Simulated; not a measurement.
Relaxed bulk TaN, space group P-6m2 (No. 187):

```cif
data_structure
_symmetry_space_group_name_H-M 'P-6m2'
_symmetry_Int_Tables_number 187
_cell_length_a 2.9502
_cell_length_b 2.9502
_cell_length_c 2.8978
_cell_angle_alpha 90.000
_cell_angle_beta 90.000
_cell_angle_gamma 120.000
_cell_volume 21.84
loop_
_atom_site_label
_atom_site_type_symbol
_atom_site_symmetry_multiplicity
_atom_site_Wyckoff_symbol
_atom_site_fract_x
_atom_site_fract_y
_atom_site_fract_z
_atom_site_occupancy
Ta1 Ta 1 d 0.33333 0.66667 0.50000 1
N1 N 1 a 0.00000 0.00000 0.00000 1
```

These are results of DFT PBE, scalar-relativistic, plane waves, PAW, not measurements. Cutoff 420 eV, k spacing 0.19 to 0.25 Å⁻¹, dipole correction; no spin polarisation.

Slabs with different planes and terminations (top/bottom plane) are cut from it in 1×1 cells and relaxed. Each holds whole formula units counted by Ta and an excess Δn of N (negative: a deficit); ΔE is its energy over those formula units in the bulk and the excess in the standard state of N. The formation energy of TaN is -2.266 eV a formula unit (uncorrected), so Δμ(N) runs from -2.266 eV to 0 if no other compound intervenes.

```csv
slab,A (Å²),Δn(N),ΔE (eV)
"(001) N/Ta, Ta4N4",7.54,0,3.474
"(001) Ta/Ta, Ta5N4",7.54,-1.00,5.222
"(101) Ta/N, Ta6N6",11.40,0,6.138
"(101) N/Ta, Ta6N6",11.40,0,4.313
```

Task: Work out each slab's surface energy at the N-rich and N-poor ends.

Result: γ = [ΔE − Δn·Δμ(N)]/(2A) × 16.02 J/m² per eV/Å², the mean of both faces:

```csv
slab,N-rich (J/m²),N-poor (J/m²)
"(001) N/Ta, Ta4N4",3.69,3.69
"(001) Ta/Ta, Ta5N4",5.55,3.14
"(101) Ta/N, Ta6N6",4.31,4.31
"(101) N/Ta, Ta6N6",3.03,3.03
```

Task: Does the lowest surface change with the conditions?

Result: No: among these slabs (101) N/Ta, Ta6N6 is lowest at both ends, and since each γ is a straight line in Δμ, throughout the range.

Only the planes named were cut, so another facet can lie lower still. Reconstructions in larger cells weren't sought.

The reference crystal is a form of TaN, which isn't its usual structure.

Run times: 13 of the runs behind this took 1.6 s to 8.3 min of wall time each (median 57 s), on one thread of various AMD EPYC, Arm Neoverse and Intel Xeon processors (where recorded). Of these: PBE single point (6 runs, 2 to 12 atoms), 1.6 to 67 s each; PBE cell relaxation (2 atoms), 59 s; PBE relaxation (4 runs, 8 to 12 atoms), 58 s to 8.3 min each. Launch command of the longest: `dft run input.yaml --threads 1 --pin off --max-ram 2560MiB --backend cpu --events-out ev --progress --plain --runs-dir out`. The times give a sense of scale, and aren't a controlled comparison. Some hosts were shared with other jobs. The program was a development build.
